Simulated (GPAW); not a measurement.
Ru:

```
Ru
1.0
     2.70580    0.00000    0.00000
    -1.35290    2.34329    0.00000
     0.00000    0.00000    4.28190
Ru
2
Direct
  0.66667 0.33333 0.75000
  0.33333 0.66667 0.25000
```

```yaml
Program: GPAW 26.7.0
Task: relaxation of cell and atoms
Functional: revPBE
Dispersion: D3(BJ)
Potentials_or_basis: the program's PAW data sets (release 1.2.1) made for this functional
Cutoff: 600 eV
Basis: pw
k_mesh: 8 × 8 × 5
Occupations: fermi-dirac, width 0.05 eV
Spin: no spin polarisation
```

At the start: pressure -7.9 GPa; volume 13.57 Å³/atom.

Task: How do energy, volume and symmetry change on relaxing?

Result: Over 4 steps the energy falls by 7.7 meV/atom and the volume is 13.25 Å³/atom (-2.4 %); space group P6_3/mmc (No. 194, to 0.05 Å).

The path:
```csv
step,energy change (eV),largest force (eV/Å),pressure (GPa),volume (Å³)
1,0.0000,0.0001,-7.86,27.15
2,-0.0130,0.0002,-3.39,26.76
3,-0.0155,0.0003,0.12,26.48
4,-0.0155,0.0001,0.00,26.49
```

Final structure:
```xyz
2
Lattice="2.6842 0.0000 0.0000 -1.3421 2.3246 0.0000 0.0000 0.0000 4.2458" Properties=species:S:1:pos:R:3 pbc="T T T"
Ru    1.3421    0.7749    3.1844
Ru    0.0000    1.5497    1.0615
```

Caveat: the real-space grid changes only in steps as the cell moves; pairwise dispersion overbinds metals, which lowers pressure and volume.

Run time: the revPBE+D3(BJ) cell relaxation behind this (2 atoms in its input) took 31 s of wall time on one thread of AMD EPYC 7R13 (Zen 3). The host was shared, so the time is rough.
